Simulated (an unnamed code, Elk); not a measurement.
Response of SnTe to small distortions

```yaml
crystal:
  lattice:
    - [0.00000, 3.15650, 3.15650]
    - [3.15650, 0.00000, 3.15650]
    - [3.15650, 3.15650, 0.00000]
  atoms:
    - { symbol: Sn, position: [0.00000, 0.00000, 0.00000] }
    - { symbol: Te, position: [0.50000, 0.50000, 0.50000] }
```

Atom numbers follow the list: Sn1, Te2.

Conventional cell: a = 6.313 Å, b = 6.313 Å, c = 6.313 Å, α = 90.00°, β = 90.00°, γ = 90.00°. Sn (atom 1) is surrounded by 6 Te at 3.16 Å. Te (atom 2) has 6 Sn at 3.16 Å as nearest neighbours.

The cell is COD entry 9008726, as deposited and not checked against the literature; nothing was relaxed.

Spin–orbit coupling is left out, though it moves levels of the heavy atoms by tenths of an eV or more.

All numbers below come from Elk 11.2.3 with local patches, DFT, PBE, all-electron APW+lo, Dirac cores, scalar-relativistic bands.

The runs use a Γ-centred 8×8×8 k mesh, Fermi–Dirac smearing of 0.0544 eV, R·Kmax = 8 on the mean sphere radius, lmax = 10, no spin polarisation; the unnamed code's LAPW agrees with Elk's plain run of this crystal within 0.15 eV in the gap (where the two part, Elk's levels and gaps are left out).

x, y and z are the Cartesian axes of the cell as listed; fractional coordinates follow a strain, and an engineering shear is twice the off-diagonal strain component.

Vzz stands for the principal value of largest size of the field-gradient tensor, whatever its axis.

No spin–orbit coupling: at heavy atoms the gradients can be off by tens of per cent for that reason.

(1) One change gave: Vzz in 10²¹ V/m²: Sn1 0 → 0.36 (η = 0.00), Te2 0 → 3.48 (η = 0.00). Which change was it?
A. equal xy, yz and zx engineering shear strains of -2 %
B. atom 2 (Te) moved by (0.0400, 0.0000, 0.0000) Å
C. equal xy, yz and zx engineering shear strains of +3 %
D. z strained by -1.5 % at fixed volume
E. equal xy, yz and zx engineering shear strains of +2 %
F. equal xy, yz and zx engineering shear strains of -3 %
G. equal xy, yz and zx engineering shear strains of +1 %
H. equal xy, yz and zx engineering shear strains of -1 %

## Answers

(1) C. For equal xy, yz and zx engineering shear strains of +1 %: Vzz in 10²¹ V/m²: Sn1 0 → 0.19 (η = 0.00), Te2 0 → 1.21 (η = 0.00). For atom 2 (Te) moved by (0.0400, 0.0000, 0.0000) Å: Vzz in 10²¹ V/m²: Sn1 0 → -0.14 (η = 0.00), Te2 0 → 0.08 (η = 0.00). For z strained by -1.5 % at fixed volume: Vzz in 10²¹ V/m²: Sn1 0 → -3.31 (η = 0.00), Te2 0 → -0.91 (η = 0.00). For equal xy, yz and zx engineering shear strains of -3 %: Vzz in 10²¹ V/m²: Sn1 0 → -0.29 (η = 0.00), Te2 0 → -3.70 (η = 0.00). For equal xy, yz and zx engineering shear strains of -1 %: Vzz in 10²¹ V/m²: Sn1 0 → -0.16 (η = 0.00), Te2 0 → -1.28 (η = 0.00). For equal xy, yz and zx engineering shear strains of +2 %: Vzz in 10²¹ V/m²: Sn1 0 → 0.31 (η = 0.00), Te2 0 → 2.35 (η = 0.00). For equal xy, yz and zx engineering shear strains of -2 %: Vzz in 10²¹ V/m²: Sn1 0 → -0.25 (η = 0.00), Te2 0 → -2.51 (η = 0.00).

Wall time of the runs with 2 atoms in the input: unnamed code, 46 s. They ran on one thread of Arm Neoverse N1 or Intel Xeon Platinum 8259CL (Skylake/Cascade Lake), where recorded. Some hosts were shared with other jobs. The unnamed code was a development build.
